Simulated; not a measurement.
# One relaxed cell of K4Br2O at several levels

A database entry relaxed whole under r2SCAN at zero pressure (I4/mmm, No. 139):

```
K Br O
1.0
    -2.57035    2.57035    8.26432
     2.57035   -2.57035    8.26432
     2.57035    2.57035   -8.26432
K Br O
4 2 1
Direct
  0.50000 0.00000 0.50000
  0.00000 0.50000 0.50000
  0.15444 0.15444 0.00000
  0.84556 0.84556 0.00000
  0.35592 0.35592 0.00000
  0.64408 0.64408 0.00000
  0.00000 0.00000 0.00000
```

Its volume is 31.20 Å³ an atom, -0.2 % against the entry's 31.25, a cell as deposited in COD (1990).

Single points on this cell with plane-wave PAW DFT (r2SCAN 500 eV, hybrids 420 eV; fermi-dirac occupations of width 0.020 eV; no moments): r2SCAN on a 8×8×8 Γ-centred mesh; HSE06 on a 4×4×4 Γ-centred mesh; PBE0 on a 4×4×4 Γ-centred mesh.

Question: How do gap, pressure and charges move from level to level?

Answer: The runs give:

```tsv
level	gap (eV), or kind	pressure (GPa)	Bader charge of K (e)	Bader charge of Br (e)	Bader charge of O (e)
r2SCAN	1.41	0.0	+0.81	-0.86	-1.52
HSE06	2.19	0.4	+0.81	-0.86	-1.53
PBE0	2.91	0.3	+0.81	-0.86	-1.54
```

Under r2SCAN the gap is 1.41 eV, over mesh and band path. HSE06 moves it by +0.78 eV and PBE0 by +1.51 eV; PBE0 keeps its exact exchange at long range, which widens the gap over HSE06's by 0.73 eV on their common mesh.

Caveats: the relaxation kept the start's symmetry; HSE06 is read on its mesh and at the zone's corners, PBE0 on its mesh alone; hybrid pressures are good to a few tenths of a GPa; no spin-orbit coupling, which narrows gaps of heavier elements; pressure is positive in compression.

Cost: 4 timed runs behind this (inputs of 7 atoms) took 24 s to 3.4 min of wall time each, on 2 threads of AMD EPYC 9R45 (Zen 5). Launch command: `dft run input.yaml --threads 2 --pin off --max-ram 5632MiB --backend cpu --events-out ev --progress --plain --runs-dir out`. The hosts were shared with other jobs. The program was a development build.
